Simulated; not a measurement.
**Calculated gradients and hyperfine constants around a point defect for ZnO with Gd replacing Zn**

Defect: Gd replacing Zn, cell charge +1, 48 atoms; a supercell of ZnO (wurtzite type, P6_3mc) built from a COD entry, with the ions relaxed around the defect (PBE).

```xyz
48
Lattice="6.4986 0.0000 0.0000 -4.8740 8.4419 0.0000 0.0000 0.0000 10.4114" Properties=species:S:1:pos:R:3 pbc="T T T"
Gd   -0.0013    1.9006    2.5339
Zn   -0.0022    1.8792    7.8832
Zn   -1.6686    4.7232    2.6112
Zn   -1.6479    4.6994    7.7893
Zn   -3.2101    7.4614    2.6199
Zn   -3.2504    7.4787    7.7814
Zn    3.2529    1.8587    2.6281
Zn    3.2520    1.9047    7.7911
Zn    1.6683    4.7780    2.5979
Zn    1.6487    4.7043    7.8007
Zn   -0.0402    7.4221    2.6017
Zn    0.0008    7.4721    7.7900
Zn    1.6763    0.9013   -0.1064
Zn    1.6491    0.9180    5.2973
Zn    0.0015    3.8382   -0.1048
Zn    0.0055    3.7908    5.2989
Zn   -1.6340    6.5558   -0.0299
Zn   -1.6225    6.5592    5.1926
Zn    4.8208    0.8907   -0.1012
Zn    4.8517    0.9103    5.2931
Zn    3.2479    3.7562    0.0059
Zn    3.2450    3.7537    5.1876
Zn    1.6319    6.5781   -0.0132
Zn    1.6230    6.5636    5.1896
O     1.7522    0.8492    1.8975
O     1.6161    0.9428    7.2537
O     0.0092    3.9619    1.8987
O     0.0031    3.7487    7.2573
O    -1.6438    6.5402    1.9476
O    -1.6244    6.5636    7.1585
O     4.7475    0.8308    1.9031
O     4.8829    0.9354    7.2517
O     3.2384    3.7247    2.0008
O     3.2465    3.7570    7.1539
O     1.6398    6.6257    1.9712
O     1.6240    6.5624    7.1571
O     0.0005    1.8782    4.7154
O    -0.0034    1.8856    9.9229
O    -1.6113    4.6725    4.5794
O    -1.6562    4.6925    9.7640
O    -3.2493    7.5185    4.5865
O    -3.2483    7.4831    9.7554
O     3.2512    1.8578    4.5957
O     3.2521    1.9065    9.7654
O     1.6125    4.6791    4.5679
O     1.6562    4.7105    9.7780
O     0.0006    7.5156    4.5722
O    -0.0030    7.4666    9.7660
```

Atoms are numbered from 1 in the order listed; like atoms form one site, named after its first atom.

The defect sits at fractional position (0.1687, 0.2251, 0.2434).

The numbers come from a DFT calculation (PBE, plane waves and PAW, scalar-relativistic, collinear spin, 420 eV cutoff, Γ-centred 3×2×2 k-points, Fermi–Dirac smearing 0.01 eV, cell charge +1). Start moments as typed (μB): 7 on each Gd, none on the rest.

C_Q = eQV_zz/h, which is 24.18 MHz for Q = 1 b and V_zz = 10²¹ V/m²; η = (V_xx − V_yy)/V_zz.

Moments used: Q(157Gd) = 1350 mb; Q(17O) = -25.58 mb; Q(67Zn) = 122.0 mb.

A_iso = (2μ₀/3) g_e μB g_N μN ρ_s(0)/(2S h), the Fermi-contact part, from the all-electron spin density at the nucleus; none is given for heavy atoms that carry spin.

The last gradient column comes from a run on the pure host: its own cell of 4 atoms at the same lattice, PBE, 12×12×7 k-points, ions relaxed with PBE. Small differences can come from the two k-meshes. Its pressure is 5 GPa.

(1) What gradients do the nuclei at and around the defect feel?

Answers

(1) The cell carries 7 unpaired electrons (S = 7/2).

| site | atoms alike | distance (Å) | V_zz (10²¹ V/m²) | η | C_Q (MHz) | V_zz (η) in the pure host | m (μB) | A_iso (MHz) |
| --- | --- | --- | --- | --- | --- | --- | --- | --- |
| Gd | 1 | 0.00 | -3.59 | 0.38 | -117 | Zn 0.52 (0.00) | 6.71 | – |
| O25 | 1 | 2.14 | -5.35 | 0.07 | 3.31 | -0.27 (0.00) | -0.01 | 1.2 (17O) |
| O31 | 1 | 2.15 | -5.37 | 0.15 | 3.32 | -0.27 (0.00) | -0.01 | 1.2 (17O) |
| O27 | 1 | 2.16 | -5.39 | 0.20 | 3.33 | -0.27 (0.00) | -0.01 | 1.1 (17O) |
| O37 | 1 | 2.18 | -5.09 | 0.04 | 3.15 | -0.27 (0.00) | -0.01 | 1.1 (17O) |
| O38 | 1 | 3.02 | -0.42 | 0.72 | 0.259 | -0.27 (0.00) | 0.00 | -0.6 (17O) |
| Zn7 | 1 | 3.25 | 2.07 | 0.72 | 6.09 | 0.52 (0.00) | 0.00 | 0.0 (67Zn) |
| Zn6 | 1 | 6.12 | 0.97 | 0.23 | 2.87 | 0.52 (0.00) | 0.00 | 0.0 (67Zn) |
| O30 | 1 | 6.76 | -0.25 | 0.80 | 0.152 | -0.27 (0.00) | 0.00 | 0.0 (17O) |

The nearest sites are listed, then the nearest (where missing) and the farthest of each element: 9 of 48 sites, with |V_zz| up to 3.51 on the others.

Against the pure host, among the host's own atoms, the gradient tensor moves most on O27 at 2.16 Å, by 5.48 along its most changed direction (V_zz from -0.27 to -5.39, now along another axis); on O30, the farthest listed (6.76 Å), it moves by 0.15. On O25, O31, O27 and Zn7 the largest value lies along another axis than in the host, so the two V_zz can't be compared directly.

The impurity has 4 O at 2.14–2.18 Å; also 1 O at 3.02 Å.

The defect repeats with the cell of 48 atoms, so it feels its images. Zn7, Zn6 and O30 lie about as near to a second image as to the first, so V_zz and η there (zeros too) aren't those beside a lone defect. The shape of the repeated cell lowers the symmetry of the defect's site from 3m to 1, so η and the spread among like neighbours partly reflect the cell. A uniform background compensates the cell's charge. Without spin–orbit coupling the gradients at and beside Gd can be off by some per cent, at some sites by more. With a gap of 0.9 eV on this mesh, small gradients can still move by 0.1 × 10²¹ V/m² or more as the k-mesh gets denser. The cell keeps the host's lattice, and with the defect in it the PBE pressure is 8 GPa (in a charged cell this depends on the convention for the mean potential). Semilocal functionals spread defect spins too far and underestimate core polarisation. Measured constants also hold orbital terms, which on transition-metal ions can be as large as the contact part and opposite in sign. On Gd A_iso is a small difference of large parts, and can be wrong severalfold and even in sign.

Run times: of two timed runs behind this (inputs of 4 to 48 atoms), the shorter took 39 s of wall time and the longer 11 min, on 1 to 4 threads of Arm Neoverse N1 or Arm Neoverse V1. Launch command of the longer: `dft run input.yaml --threads 4 --pin off --max-ram 10240MiB --backend cpu --events-out ev --progress --plain --runs-dir out`. The machines were shared with other jobs. The program was a development build.
